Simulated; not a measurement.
Set up this calculation, as the native input.

```
Task                : band structure
Functional          : LDA
Potentials or basis : all-electron LAPW, scalar-relativistic
Cutoff              : 259 eV (chosen from the basis error)
Basis error allowed : 0.001 eV/atom
k mesh              : 11 × 11 × 6
Occupations         : fermi-dirac, width 0.05 eV
Spin                : no spin polarisation
```

Crystal: MoPt.

```
Pt Mo
1.0
     2.82147    0.00000    0.00000
    -1.41074    2.44347    0.00000
     0.00000    0.00000    4.52709
Pt Mo
1 1
Direct
  0.33333 0.66667 0.50000
  0.66667 0.33333 0.00000
```

The cell comes from a database or a generator and needn't be the stable form of this composition.

These files were run (other wordings do the same):

input.yaml

```yaml
crystal:
  lattice:
    - [2.8214747274, 0.0, 0.0]
    - [-1.4107373637, 2.44346879, 0.0]
    - [0.0, 0.0, 4.527088]
  atoms:
    - { symbol: Pt, position: [0.3333333333, 0.6666666667, 0.5] }
    - { symbol: Mo, position: [0.6666666667, 0.3333333333, 0.0] }
kpoints:
  mp_grid: { grid: [11, 11, 6] }
  band_path:
    path:
      - [0.0, 0.0, 0.0]
      - [0.5, 0.0, 0.0]
      - [0.3333333333, 0.3333333333, 0.0]
      - [0.0, 0.0, 0.0]
      - [0.0, 0.0, 0.5]
      - [0.5, 0.0, 0.5]
      - [0.3333333333, 0.3333333333, 0.5]
      - [0.0, 0.0, 0.5]
    npoints: 8
scf:
  occupations: { method: fermi_dirac, width: 0.05 }
hamiltonian:
  xc: lda
  pseudopotentials: { kind: all_electron, lapw: { basis_error: 0.001 } }
output:
  forces: true
  stress: true
  eigenvalues: true
```

Potentials or basis: all-electron LAPW, scalar-relativistic.

Run with:

```sh
$ dft run input.yaml --threads 1 --pin off --max-ram 3072MiB --backend cpu --events-out ev --progress --plain --runs-dir out
```

Results of the run:

```yaml
Pressure: -15.7 GPa
Band_gap_along_the_path: none (metal or under the smearing width)
```

Caveat: spin-orbit coupling is left out, which moves the levels of the heavy elements.

Run time: 2.3 min on 1 thread of Intel(R) Xeon(R) Processor @ 2.50GHz (Skylake/Cascade Lake), on a shared host, peak memory 0.42 GiB.
